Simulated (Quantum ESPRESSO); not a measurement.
# Nb (Im-3m) in Quantum ESPRESSO: a series of runs

Aim: see how the results for Nb move with the level of theory and the settings. Levels: WC, LDA. Tasks: phonons.

All numbers are computed with Quantum ESPRESSO 7.5; they aren't measurements. Logs are shortened: lines on timing, memory, paths and dates and some standing lists are left out, and cuts for length are marked.

## 1. Starting point

It takes space group Im-3m (No. 229, cubic). The conventional cell has a = 3.328 Å, b = 3.328 Å, c = 3.328 Å, α = 90.00°, β = 90.00°, γ = 90.00°. Nb (site symmetry m-3m) has 8 Nb at 2.88 Å as nearest neighbours.

## 2. Phonons, WC

pw.in reads:

```
&CONTROL
  calculation = 'scf'
  prefix = 'pwscf'
  outdir = './tmp'
  pseudo_dir = './pseudo'
  tprnfor = .true.
  tstress = .true.
  disk_io = 'low'
/
&SYSTEM
  ibrav = 0
  nat = 1
  ntyp = 1
  ecutwfc = 55
  ecutrho = 440
  nbnd = 12
  input_dft = 'wc'
  occupations = 'smearing'
  smearing = 'mv'
  degauss = 0.01469973
/
&ELECTRONS
  conv_thr = 2d-10
  electron_maxstep = 120
  mixing_beta = 0.5
/
ATOMIC_SPECIES
Nb    92.9064 Nb.pbe-spn-kjpaw_psl.0.3.0.UPF
CELL_PARAMETERS angstrom
  -1.6639500000    1.6639500000    1.6639500000
   1.6639500000   -1.6639500000    1.6639500000
   1.6639500000    1.6639500000   -1.6639500000
ATOMIC_POSITIONS crystal
Nb     0.0000000000    0.0000000000    0.0000000000
K_POINTS automatic
12 12 12 1 1 1
```

scf2.in reads:

```
&CONTROL
  calculation = 'scf'
  prefix = 'pwscf'
  outdir = './tmp'
  pseudo_dir = './pseudo'
  tprnfor = .true.
  tstress = .true.
  disk_io = 'low'
/
&SYSTEM
  ibrav = 0
  nat = 1
  ntyp = 1
  ecutwfc = 55
  ecutrho = 440
  nbnd = 12
  input_dft = 'wc'
  occupations = 'smearing'
  smearing = 'mv'
  degauss = 0.01469973
/
&ELECTRONS
  conv_thr = 1d-13
  electron_maxstep = 120
  mixing_beta = 0.5
  startingpot = 'file'
  startingwfc = 'file'
/
ATOMIC_SPECIES
Nb    92.9064 Nb.pbe-spn-kjpaw_psl.0.3.0.UPF
CELL_PARAMETERS angstrom
  -1.6639500000    1.6639500000    1.6639500000
   1.6639500000   -1.6639500000    1.6639500000
   1.6639500000    1.6639500000   -1.6639500000
ATOMIC_POSITIONS crystal
Nb     0.0000000000    0.0000000000    0.0000000000
K_POINTS automatic
12 12 12 1 1 1
```

ph.in reads:

```
phonons of Nb
&INPUTPH
  prefix = 'pwscf'
  outdir = './tmp'
  tr2_ph = 1d-16
  fildyn = 'dyn'
  niter_ph = 60
  alpha_mix(1) = 0.4
/
-0.0000000000 0.8660254038 -0.0000000000
```

Potentials or basis: SSSP 1.3 efficiency PBE.

The run is started by

```console
> OMP_NUM_THREADS=1 pw.x -in pw.in > pw.out
> OMP_NUM_THREADS=1 pw.x -in scf2.in > scf2.out
> OMP_NUM_THREADS=1 ph.x -in ph.in > ph.out
```

pw.out:

```text
This program is part of the open-source Quantum ESPRESSO suite
     for quantum simulation of materials; please cite
         "P. Giannozzi et al., J. Phys.:Condens. Matter 21 395502 (2009);
         "P. Giannozzi et al., J. Phys.:Condens. Matter 29 465901 (2017);
         "P. Giannozzi et al., J. Chem. Phys. 152 154105 (2020);
     in publications or presentations arising from this work. More details at

     file Nb.pbe-spn-kjpaw_psl.0.3.0.UPF: wavefunction(s)  4S 4P renormalized

     IMPORTANT: XC functional enforced from input :
     Exchange-correlation= WC
                           (   1   4  11   4   0   0   0)
     Any further DFT definition will be discarded
     Please, verify this is what you really want

     Message from routine setup:
     using ibrav=0 with symmetry is DISCOURAGED, use correct ibrav instead

     G-vector sticks info
     --------------------
     sticks:   dense  smooth     PW     G-vecs:    dense   smooth      PW
     Sum         977     483    165                19381     6819    1289

     Using Slab Decomposition

     bravais-lattice index     =            0
     lattice parameter (alat)  =       5.4463  a.u.
     unit-cell volume          =     124.3591 (a.u.)^3
     number of atoms/cell      =            1
     number of atomic types    =            1
     number of electrons       =        13.00
     number of Kohn-Sham states=           12
     kinetic-energy cutoff     =      55.0000  Ry
     charge density cutoff     =     440.0000  Ry
     scf convergence threshold =      2.0E-10
     mixing beta               =       0.5000
     number of iterations used =            8  plain     mixing
     Exchange-correlation= WC
                           (   1   4  11   4   0   0   0)

     celldm(1)=   5.446278  celldm(2)=   0.000000  celldm(3)=   0.000000
     celldm(4)=   0.000000  celldm(5)=   0.000000  celldm(6)=   0.000000

     crystal axes: (cart. coord. in units of alat)
               a(1) = (  -0.577350   0.577350   0.577350 )
               a(2) = (   0.577350  -0.577350   0.577350 )
               a(3) = (   0.577350   0.577350  -0.577350 )

     reciprocal axes: (cart. coord. in units 2 pi/alat)
               b(1) = ( -0.000000  0.866025  0.866025 )
               b(2) = (  0.866025 -0.000000  0.866025 )
               b(3) = (  0.866025  0.866025  0.000000 )

     PseudoPot. # 1 for Nb read from file:
     Nb.pbe-spn-kjpaw_psl.0.3.0.UPF
     Pseudo is Projector augmented-wave + core cor, Zval = 13.0
     Generated using "atomic" code by A. Dal Corso  v.5.0.99 svn rev. 10869
     Shape of augmentation charge: PSQ
     Using radial grid of 1227 points,  6 beta functions with:
                l(1) =   0
                l(2) =   0
                l(3) =   1
                l(4) =   1
                l(5) =   2
                l(6) =   2
     Q(r) pseudized with 0 coefficients

     atomic species   valence    mass     pseudopotential
     Nb               13.00    92.90640     Nb( 1.00)

     48 Sym. Ops., with inversion, found

   Cartesian axes

     site n.     atom                  positions (alat units)
         1        Nb     tau(   1) = (   0.0000000   0.0000000   0.0000000  )

     number of k points=    68  Marzari-Vanderbilt smearing, width (Ry)=  0.0147
                       cart. coord. in units 2pi/alat
        k(    1) = (   0.0721688   0.0721688   0.0721688), wk =   0.0092593
        k(    2) = (   0.1443376   0.1443376   0.0721688), wk =   0.0277778
        k(    3) = (   0.2165064   0.2165064   0.0721688), wk =   0.0277778
        k(    4) = (   0.2886751   0.2886751   0.0721688), wk =   0.0277778
        k(    5) = (   0.3608439   0.3608439   0.0721688), wk =   0.0277778
        k(    6) = (   0.4330127   0.4330127   0.0721688), wk =   0.0138889
[... 60 lines left out ...]
        k(   67) = (  -0.7938566  -0.0721688  -0.0721688), wk =   0.0092593
        k(   68) = (   0.0000000   0.0000000   0.7938566), wk =   0.0069444

     Dense  grid:    19381 G-vectors     FFT dimensions: (  40,  40,  40)

     Smooth grid:     6819 G-vectors     FFT dimensions: (  25,  25,  25)

     Check: negative core charge=   -0.000002

     Initial potential from superposition of free atoms

     starting charge      12.9979, renormalised to      13.0000
     Starting wfcs are   10 randomized atomic wfcs +    2 random wfcs

     Self-consistent Calculation

     iteration #  1     ecut=    55.00 Ry     beta= 0.50
     Davidson diagonalization with overlap
     ethr =  1.00E-02,  avg # of iterations =  4.1

     Threshold (ethr) on eigenvalues was too large:
     Diagonalizing with lowered threshold

     Davidson diagonalization with overlap
     ethr =  7.60E-04,  avg # of iterations =  1.0

     total energy              =    -333.07695653 Ry
     estimated scf accuracy    <       0.10007746 Ry

     iteration #  2     ecut=    55.00 Ry     beta= 0.50
     Davidson diagonalization with overlap
     ethr =  7.70E-04,  avg # of iterations =  1.9

     total energy              =    -333.09062384 Ry
     estimated scf accuracy    <       0.00335294 Ry

     iteration #  3     ecut=    55.00 Ry     beta= 0.50
     Davidson diagonalization with overlap
     ethr =  2.58E-05,  avg # of iterations =  2.7

     total energy              =    -333.09090169 Ry
     estimated scf accuracy    <       0.00050648 Ry

     iteration #  4     ecut=    55.00 Ry     beta= 0.50
     Davidson diagonalization with overlap
     ethr =  3.90E-06,  avg # of iterations =  2.1

     total energy              =    -333.09093458 Ry
     estimated scf accuracy    <       0.00001475 Ry

     iteration #  5     ecut=    55.00 Ry     beta= 0.50
     Davidson diagonalization with overlap
     ethr =  1.13E-07,  avg # of iterations =  2.5

     total energy              =    -333.09093869 Ry
     estimated scf accuracy    <       0.00000037 Ry

     iteration #  6     ecut=    55.00 Ry     beta= 0.50
     Davidson diagonalization with overlap
     ethr =  2.84E-09,  avg # of iterations =  3.7

     total energy              =    -333.09093892 Ry
     estimated scf accuracy    <       0.00000004 Ry

     iteration #  7     ecut=    55.00 Ry     beta= 0.50
     Davidson diagonalization with overlap
     ethr =  3.40E-10,  avg # of iterations =  2.0

     total energy              =    -333.09093892 Ry
     estimated scf accuracy    <          3.3E-09 Ry

     iteration #  8     ecut=    55.00 Ry     beta= 0.50
     Davidson diagonalization with overlap
     ethr =  2.51E-11,  avg # of iterations =  2.9

     End of self-consistent calculation

          k = 0.0722 0.0722 0.0722 (   878 PWs)   bands (ev):

   -36.9640 -12.4935 -12.3627 -12.3627  11.8680  17.5135  17.5135  18.1903
    20.3978  20.3978  31.9415  32.4381

          k = 0.1443 0.1443 0.0722 (   870 PWs)   bands (ev):

   -36.9244 -12.7303 -12.4349 -12.3660  12.6007  17.0702  17.2592  19.0436
    20.0805  20.5269  32.3662  33.3978

          k = 0.2165 0.2165 0.0722 (   862 PWs)   bands (ev):

   -36.8697 -13.0308 -12.5453 -12.3706  13.5001  16.5616  17.0403  20.0715
    20.3347  20.7021  31.8844  33.0681

          k = 0.2887 0.2887 0.0722 (   858 PWs)   bands (ev):

   -36.8145 -13.3187 -12.6564 -12.3752  13.9693  16.1241  17.4964  20.3645
    20.9254  21.8379  30.6252  31.3850

          k = 0.3608 0.3608 0.0722 (   853 PWs)   bands (ev):

   -36.7738 -13.5234 -12.7371 -12.3787  13.9249  15.8357  18.6057  20.5964
    21.1454  23.2656  29.5633  29.6395

          k = 0.4330 0.4330 0.0722 (   850 PWs)   bands (ev):

   -36.7587 -13.5971 -12.7664 -12.3800  13.8528  15.7356  19.2696  20.6137
    21.2432  23.9140  28.8803  29.1597

          k =-0.0000-0.0000 0.0722 (   887 PWs)   bands (ev):

   -36.9784 -12.3797 -12.3615 -12.3615  11.5983  17.6988  17.6988  17.7774
    20.3419  20.6232  31.8596  31.9071

          k = 0.2165 0.1443 0.1443 (   859 PWs)   bands (ev):

   -36.8799 -12.9754 -12.4890 -12.4086  13.4346  16.7204  16.7431  20.0424
    20.2736  20.7091  32.8964  32.9023

          k = 0.2887 0.2165 0.1443 (   857 PWs)   bands (ev):

   -36.8282 -13.2184 -12.6129 -12.4292  14.2457  16.2637  16.6687  20.1564
    20.9800  21.8236  31.5156  32.3032

          k = 0.3608 0.2887 0.1443 (   856 PWs)   bands (ev):

   -36.7830 -13.4101 -12.7403 -12.4399  14.4297  15.9469  17.4127  20.4446
    21.1808  23.4480  29.9640  30.7118

          k = 0.4330 0.3608 0.1443 (   853 PWs)   bands (ev):

   -36.7568 -13.5152 -12.8179 -12.4454  14.3159  15.7888  18.3128  20.6293
    21.3420  24.6383  28.5775  29.8258

          k = 0.0000-0.0722 0.1443 (   877 PWs)   bands (ev):

   -36.9498 -12.5482 -12.4155 -12.3675  12.1281  17.4128  17.6048  18.2834
    19.8760  20.7259  32.2363  32.9053

          k = 0.3608 0.2165 0.2165 (   853 PWs)   bands (ev):

   -36.7864 -13.3484 -12.7460 -12.4799  14.8666  16.0579  16.6439  20.3038
    21.2218  23.5791  30.1973  31.6532

          k = 0.4330 0.2887 0.2165 (   858 PWs)   bands (ev):

   -36.7557 -13.4046 -12.8954 -12.5037  14.9416  15.9613  17.2040  20.5850
    21.3104  25.2602  28.5253  30.4527
[... 223 lines left out ...]
   -36.6752 -13.3242 -13.1775 -12.7537  15.0682  15.2573  17.4272  20.7268
    21.8134  26.5818  28.2048  29.3154

          k =-0.0000-0.0000 0.5052 (   856 PWs)   bands (ev):

   -36.7296 -13.1257 -12.8896 -12.8896  15.1517  15.5803  18.8209  18.8209
    20.4799  22.2696  32.2439  33.7245

          k =-0.0000-0.0722 0.5774 (   855 PWs)   bands (ev):

   -36.6879 -13.2535 -12.9876 -12.9259  14.9429  15.1507  19.0345  19.3550
    21.6418  23.2064  31.0399  31.8460

          k = 0.0000-0.1443 0.6495 (   851 PWs)   bands (ev):

   -36.6637 -13.3569 -13.0434 -12.9147  14.6040  15.0802  18.9839  19.4980
    22.8756  25.0195  28.5468  30.3197

          k = 0.0722-0.0722 0.6495 (   851 PWs)   bands (ev):

   -36.6566 -13.2910 -13.1126 -12.9513  14.5893  14.8068  19.0972  20.4629
    22.1597  24.7532  29.2997  29.8883

          k =-0.7939-0.1443-0.1443 (   854 PWs)   bands (ev):

   -36.6451 -13.3055 -13.1707 -12.9465  14.4701  14.6602  19.0328  20.9470
    22.4988  26.5232  27.5960  28.7922

          k =-0.0000-0.0000 0.6495 (   860 PWs)   bands (ev):

   -36.6498 -13.2140 -13.0887 -13.0887  14.4238  14.6418  20.3649  20.3649
    21.7912  23.8731  30.0482  30.0482

          k = 0.0000-0.0722 0.7217 (   857 PWs)   bands (ev):

   -36.6277 -13.2685 -13.1462 -13.1027  14.1410  14.2904  20.7618  20.9520
    22.7097  25.4054  27.9568  28.5363

          k =-0.7939-0.0722-0.0722 (   859 PWs)   bands (ev):

   -36.6171 -13.2319 -13.2319 -13.1121  14.0380  14.0380  20.8843  22.3638
    22.3638  26.8350  26.8350  27.2371

          k = 0.0000 0.0000 0.7939 (   856 PWs)   bands (ev):

   -36.6067 -13.2214 -13.2047 -13.2047  13.8254  13.8684  22.3123  22.3123
    22.6926  25.8678  26.9089  26.9089

     the Fermi energy is    17.3734 ev

!    total energy              =    -333.09093892 Ry
     total all-electron energy =     -7638.797915 Ry
     estimated scf accuracy    <          8.8E-11 Ry
     smearing contrib. (-TS)   =      -0.00011126 Ry
     internal energy E=F+TS    =    -333.09082766 Ry

     The total energy is F=E-TS. E is the sum of the following terms:
     one-electron contribution =     -14.32103199 Ry
     hartree contribution      =      15.25496448 Ry
     xc contribution           =     -28.81862257 Ry
     ewald contribution        =     -97.79743974 Ry
     one-center paw contrib.   =    -207.40869783 Ry

     convergence has been achieved in   8 iterations

     Forces acting on atoms (cartesian axes, Ry/au):

     atom    1 type  1   force =     0.00000000    0.00000000    0.00000000

     Total force =     0.000000     Total SCF correction =     0.000000

     Computing stress (Cartesian axis) and pressure

          total   stress  (Ry/bohr**3)                   (kbar)     P=      -73.77
  -0.00050149   0.00000000   0.00000000          -73.77        0.00        0.00
   0.00000000  -0.00050149   0.00000000            0.00      -73.77        0.00
   0.00000000   0.00000000  -0.00050149            0.00        0.00      -73.77

=------------------------------------------------------------------------------=
   JOB DONE.
=------------------------------------------------------------------------------=
```

It took 1.7 min on 1 thread of Arm Neoverse V1, shared host; peak memory 0.13 GiB.

Results:

```yaml
Free_energy: -4531.9331 eV
Pressure: -7.4 GPa
Band_gap_on_the_k_mesh: none (metal or under the smearing width)
Highest_phonon_frequency_at_the_q_point_run: 193 cm⁻¹
```

Phonon frequencies in cm⁻¹ (negative: imaginary):
```tsv
q point	frequencies
(0.500, -0.500, 0.500)	193 193 193
```

Phonon modes at q = (0.500, -0.500, 0.500) in reciprocal lattice units:
```csv
mode,symmetry,cm⁻¹
1,T_1u,193
2,T_1u,193
3,T_1u,193
```

Caveat: the potentials were made for another functional, which shifts forces and pressure; the cell is more than 3 GPa from zero pressure, which shifts response properties.

[end of part 1 of 2]
